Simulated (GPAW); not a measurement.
The system is NbRu.

```xyz
2
Lattice="3.1840 0.0000 0.0000 0.0000 3.1840 0.0000 0.0000 0.0000 3.1840" Properties=species:S:1:pos:R:3 pbc="T T T"
Ru    1.5920    1.5920    1.5920
Nb    0.0000    0.0000    0.0000
```

* Program: GPAW 26.7.0
* Task: single point
* Functional: PBEsol
* Potentials or basis: PAW data sets generated in the run's folder for this functional
* Cutoff: 600 eV
* Basis: pw
* k mesh: 8 × 8 × 8
* Occupations: fermi-dirac, width 0.05 eV
* Spin: no spin polarisation

On this cell: pressure -10.2 GPa; largest force zero by symmetry; band gap on the k mesh none (metal or under the smearing width).

The same run follows on a disturbed copy (atoms moved at random, drawn with an rms of 0.05 Å):

```
CELL_PARAMETERS angstrom
3.18400 0.00000 0.00000
0.00000 3.18400 0.00000
0.00000 0.00000 3.18400
ATOMIC_POSITIONS crystal
Ru 0.50359 0.50824 0.50945
Nb 0.00849 0.99990 0.00095
```

Question: What changes?

Answer: The energy (extrapolated to zero smearing) moves by +0.6 meV/atom; pressure -10.1 GPa; largest force 0.067 eV/Å; band gap on the k mesh none (metal or under the smearing width).

Forces on the atoms (eV/Å):
```
Ru   0.026 -0.044 -0.044
Nb  -0.026  0.044  0.044
```

Cost: of two timed runs behind this (PBEsol single point; inputs of 2 atoms), the shorter took 26 s of wall time and the longer 2.5 min, on one thread of Arm Neoverse V1. The hosts were shared with other jobs.
